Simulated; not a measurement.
Rh: changes ranked by their effect on the pressure

```
CELL_PARAMETERS angstrom
0.00000 1.90155 1.90155
1.90155 0.00000 1.90155
1.90155 1.90155 0.00000
ATOMIC_POSITIONS crystal
Rh 0.00000 0.00000 0.00000
```

The cell comes from COD entry 9008482, which wasn't checked; take it as a given geometry.

Method: DFT, PBE, all-electron LAPW, scalar-relativistic.

The runs use a Γ-centred 16×16×16 k mesh, Fermi–Dirac smearing of 0.08 eV, basis error target 1 meV/atom, no spin polarisation.

In this reference run the pressure is 6.0 GPa (positive in compression). Each change below is made alone, on the same k mesh, with fractional coordinates held unless an atom is moved; x, y and z are the Cartesian axes.

Problem. Order the changes by the shift of the pressure, most negative first.
A. volume scaled by 0.99
B. functional r2scan
C. no relativity
D. volume scaled by 0.98
E. equal xy, yz and zx engineering shear strains of -1 %
F. equal xy, yz and zx engineering shear strains of -2 %

Solution. B (-6.3 GPa), E (+0.1 GPa), F (+0.4 GPa), A (+3.0 GPa), D (+6.1 GPa), C (+10.0 GPa).

Timing: 7 timed runs behind this took 9.1 to 42 s of wall time each (median 14 s), on one thread of Arm Neoverse V1 or Intel Xeon Platinum 8488C (Sapphire Rapids), where recorded. Some hosts were shared, so the times are rough. The program was a development build.
